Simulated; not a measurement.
# CdAs₂ + BaCd → BaCd₂As₂

All three solids are relaxed on PAW files, and every method takes those cells: BaCd₂As₂ in P-3m1, a = 4.50 Å, b = 4.50 Å, c = 7.60 Å, α = 90.00°, β = 90.00°, γ = 120.00°, 8×8×5 k mesh, smearing 0.05 eV; CdAs₂ in I4_122, a = 7.95 Å, b = 7.95 Å, c = 4.66 Å, α = 90.00°, β = 90.00°, γ = 90.00°, 8×8×8 k mesh, smearing 0.05 eV; BaCd in Pm-3m, a = 4.14 Å, b = 4.14 Å, c = 4.14 Å, α = 90.00°, β = 90.00°, γ = 90.00°, 9×9×9 k mesh, smearing 0.05 eV.

The product's cell, then the reactants':

```
Ba Cd As
1.0
     4.49693    0.00000    0.00000
    -2.24846    3.89445    0.00000
     0.00000    0.00000    7.60071
Ba Cd As
1 2 2
Cartesian
  0.0000 0.0000 0.0000
  2.2485 1.2982 2.8138
  0.0000 2.5963 4.7870
  2.2485 1.2982 5.6137
  0.0000 2.5963 1.9870
```

```yaml
crystal:
  lattice:
    - [-3.97578, 3.97578, 2.33246]
    - [3.97578, -3.97578, 2.33246]
    - [3.97578, 3.97578, -2.33246]
  atoms:
    - { symbol: Cd, position: [0.75000, 0.25000, 0.50000] }
    - { symbol: Cd, position: [0.00000, 0.00000, 0.00000] }
    - { symbol: As, position: [0.37500, 0.56636, 0.69136] }
    - { symbol: As, position: [0.31636, 0.12500, 0.69136] }
    - { symbol: As, position: [0.87500, 0.68364, 0.30864] }
    - { symbol: As, position: [0.43364, 0.62500, 0.30864] }
```

```
Ba Cd
1.0
     4.14403    0.00000    0.00000
     0.00000    4.14403    0.00000
     0.00000    0.00000    4.14403
Ba Cd
1 1
Direct
  0.00000 0.00000 0.00000
  0.50000 0.50000 0.50000
```

Level of theory: DFT with PBEsol, scalar-relativistic, in the program; no spin polarisation. LAPW: all electrons, basis error target 0.5 meV/atom; PAW: frozen-core files, cutoff 420 eV.

Energies are at zero smearing and zero temperature. The structures come from databases; a reactant may be hypothetical or may itself decompose, and needn't be the lowest polymorph.

Spin–orbit coupling is left out, which matters for the heavy atoms. The PAW files were made under PBE.

(1) What is the reaction energy per atom of the product, by each method?

(2) How does the volume change, and what would pressure do?

## Answers

(1) LAPW -491.9 meV/atom; PAW -491.8 meV/atom. The product is favoured against these reactants.

(2) It changes by -8.1 %, so pressure favours the product.

Time and hardware: 6 timed runs behind this (inputs of 2 to 6 atoms) took 5.1 s to 6.1 min of wall time each (median 51 s), on 2 threads of Arm Neoverse V1. Launch command: `dft run input.yaml --threads 2 --pin off --max-ram 5120MiB --backend cpu --events-out ev --progress --plain --runs-dir out`. The hosts were shared, so the times are rough. The program was a development build.
